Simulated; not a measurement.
**InGaO3: excitons and shallow donors from band masses and screening**

The calculation used DFT PBE, scalar-relativistic, plane waves, PAW.

Plane waves to 420 eV, a k mesh through Γ of 9×9×4 on the computed 10-atom cell and Gaussian smearing (0.02 eV); no spin polarisation.

Relaxed cell: P6_3/mmc, a = 3.365 Å, b = 3.365 Å, c = 12.208 Å, α = 90.00°, β = 90.00°, γ = 120.00°, 10 atoms in the primitive cell. Whether it is the stable form of this composition wasn't checked.

The calculation gives a Kohn–Sham gap of 1.34 eV, an electron mass of 0.179 mₑ and a hole mass of 1.61 mₑ (harmonic means over x, y, z and over the bands degenerate at each edge), and ε∞ = 4.79 (independent particles, mean of the diagonal). Masses and screening differ among the axes, which the isotropic model averages.

Q: Estimate the binding energy and radius of a Wannier–Mott exciton and of a shallow donor, and say whether the hydrogenic model can hold.

A: The reduced mass is μ = mₙmₕ/(mₙ + mₕ) = 0.161 mₑ, with mₙ and mₕ the band masses. With E_b = 13.606 eV × μ/ε² and a = 0.529 Å × ε/μ (μ in mₑ) the exciton has E_b = 96 meV and a = 15.7 Å. For a donor μ is the electron mass: 106 meV and 14.1 Å. The exciton's radius is 5 times the shortest lattice vector (3.37 Å), so the continuum picture is reasonable. In a polar crystal the ions screen too, so a state bound more weakly than an optical phonon feels the larger static constant, which lowers the energy and widens the orbit. The other way, the small Kohn–Sham gap and the missing local fields make ε∞ too large and the masses tend to be too light, which underbinds. The edges lie at different points of the zone, so the exciton is indirect.

Cost: 4 runs of about 12 core-minutes in all, on Arm Neoverse V2 (shared hosts).